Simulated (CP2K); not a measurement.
Runs of CP2K 2026.2 on LiF (Griceite). It takes space group Fm-3m (No. 225, cubic). Conventional cell: a = 4.028 Å, b = 4.028 Å, c = 4.028 Å, α = 90.00°, β = 90.00°, γ = 90.00°. F (site symmetry m-3m) is surrounded by 6 Li at 2.01 Å. Li (site symmetry m-3m) has 6 F at 2.01 Å as nearest neighbours. 

| task | level | potentials or basis | cell | smearing | EPS_DEFAULT | k points reduced by the point group | NGRIDS | points a segment of the path (NPOINTS) | bands added on the path | gap on the mesh (eV) | pressure (GPa) |
| --- | --- | --- | --- | --- | --- | --- | --- | --- | --- | --- | --- |
| band structure | PBEsol | POTENTIAL_UZH F GTH-PBE-q7, Li GTH-PBE-q3; TZVP-MOLOPT-PBE-GTH basis | as given | fermi-dirac 0.05 eV | 1.0E-9 | yes | 4 | 8 | 4 | 8.85 | (a) |
| band structure | PBE | POTENTIAL_UZH F GTH-PBE-q7, Li GTH-PBE-q3; TZVP-MOLOPT-PBE-GTH basis | as given | fermi-dirac 0.05 eV | 1.0E-10 | yes | 4 | 8 | 2 | 9.06 | 2.6 |
| single point | PBEsol | POTENTIAL_UZH F GTH-PBE-q7, Li GTH-PBE-q3; TZVP-MOLOPT-PBE-GTH basis | as given | fermi-dirac 0.05 eV | 1.0E-10 | yes | 5 | - | - | 8.85 | -0.4 |
| relaxation of cell and atoms | PBEsol+D3(BJ) | POTENTIAL_UZH F GTH-PBE-q7, Li GTH-PBE-q3; TZVP-MOLOPT-PBE-GTH basis | relaxed | gaussian 0.01 eV | 1.0E-10 | - | 4 | - | - | (b) | 0.0 |
| band structure | r2SCAN | POTENTIAL_UZH F GTH-SCAN-q7, Li GTH-SCAN-q3; TZVP-MOLOPT-SCAN-GTH basis | as given | fermi-dirac 0.1 eV | 1.0E-10 | yes | 4 | 6 | 4 | 10.05 | -1.6 |

Alike in all rows: no spin polarisation; k mesh 11 × 11 × 11.

Task: Fill in the values left out.

Result: (a) -0.7; (b) 9.26.

Caveats: the basis of atomic orbitals isn't converged, which shifts pressures, moduli and gaps; the potentials were made for another functional, which shifts forces and pressure (some runs); an odd mesh through Γ misses points on the zone boundary, where band edges often lie (some runs); the printed path begins after the first move (some runs); the run breaks the cell's symmetry a little (some runs).

Not every run made on this cell is shown here.

Wall times with 2 atoms in the input: PBEsol band structure, 35 s on one thread; PBE band structure, 37 s on 2 threads; PBEsol single point, 40 s on one thread; r2SCAN band structure, 2.1 min on one thread; PBEsol+D3(BJ) cell relaxation, 22 min on one thread. They ran on various Arm Neoverse and Intel Xeon processors. Launch command of the longest: `OMP_NUM_THREADS=1 cp2k.psmp -i lif_vcrelax.inp -o lif_vcrelax.out`. This isn't a like-for-like benchmark. The hosts were shared, so the times are rough.
